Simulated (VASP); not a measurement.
YbAs:

```
Yb As
1.0
     0.00000    2.84900    2.84900
     2.84900    0.00000    2.84900
     2.84900    2.84900    0.00000
Yb As
1 1
Direct
  0.00000 0.00000 0.00000
  0.50000 0.50000 0.50000
```

Base run:

| Quantity | Value |
| --- | --- |
| Program | VASP 6.6.1 |
| Functional | MS2 |
| Potentials or basis | VASP PAW PBE potentials, release 64 (Yb, As) |
| Cutoff | 520 eV |
| k mesh | 8 × 8 × 8 |
| Occupations | fermi-dirac, width 0.05 eV |
| Spin | collinear spin, ferromagnetic start |
| Starting moments | [1.0, 0.0] μB |

Its results: pressure -0.9 GPa; net moment 0.42 μB per cell; site moments Yb +0.42; As +0.01 μB.

Task: The run is repeated on the same cell with these changes: functional from MS2 to revTPSS; further incar settings from ALGO = Normal; EDIFF = 1e-06 to ALGO = Normal; EDIFF = 1e-07. What comes out?

Result: Pressure -0.2 GPa; net moment 0.16 μB per cell; site moments Yb +0.15; As +0.00 μB.

Caveats: the PAW data sets were made with another functional, which shifts forces and pressure a little.

Wall-clock times with 2 atoms in the input: revTPSS band structure, 17 min; MS2 band structure, 20 min. They ran on one MPI rank of Intel Xeon Platinum 8488C (Sapphire Rapids). Launch command: `mpirun -np 1 vasp_std > vasp.out`. This isn't a like-for-like benchmark. The hosts were shared with other jobs, which can slow a run.
